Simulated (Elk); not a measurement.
Runs of Elk 11.2.3 (patched build) on RbBr. Symmetry: Fm-3m, No. 225, cubic system. The conventional cell has a = 6.854 Å, b = 6.854 Å, c = 6.854 Å, α = 90.00°, β = 90.00°, γ = 90.00°. Rb (site symmetry m-3m) is surrounded by 6 Br at 3.43 Å. Br (site symmetry m-3m) has 6 Rb at 3.43 Å as nearest neighbours. 

| task | level | potentials or basis | muffin-tin radii | gmaxvr | lmaxapw | nxlo | lorbcnd | rgkmax | gap on the mesh (eV) |
| --- | --- | --- | --- | --- | --- | --- | --- | --- | --- |
| single point | PBEsol | APW+lo converged | Br 2.4, Rb 2.6 bohr | 20 | 10 | 2 | yes | 10 | (b) |
| band structure | PBEsol | APW+lo | Br 2.4, Rb 2.6 bohr | 14 | 9 | - | - | 8 | (a) |
| band structure | TB-mBJ | APW+lo | Br 2.4, Rb 2.6 bohr | 14 | 9 | - | - | 8 | 6.83 |
| band structure | PBE | APW+lo | Br 2.4, Rb 2.6 bohr | 14 | 9 | - | - | 8 | 4.38 |
| band structure | LDA | APW+lo | Br 2.4, Rb 2.6 bohr | 14 | 9 | - | - | 8 | 3.95 |

Alike in all rows: no spin polarisation; cell as given; k mesh 7 × 7 × 7; smearing fermi-dirac 0.05 eV.

Question: Estimate the missing entries.

Answer: (a) 4.23; (b) 4.22.

Caveats: an odd mesh through Γ misses points on the zone boundary, where band edges often lie (some runs); this is a model potential without an energy functional, so only levels have meaning (some runs).

A k mesh can miss the band edges, and the runs leave out spin-orbit coupling on Br, Rb.

Wall times with 2 atoms in the input: LDA band structure, 7.7 s on 2 threads; PBEsol band structure, 8.7 s on 2 threads; PBE band structure, 9.1 s on 2 threads; PBEsol single point, 29 s on 4 threads; TB-mBJ band structure, 35 s on 2 threads. They ran on AMD EPYC 9R45 (Zen 5) or Intel Xeon Platinum 8488C (Sapphire Rapids). Each time covers all that its run computed. The hosts were shared with other jobs, which can slow a run.
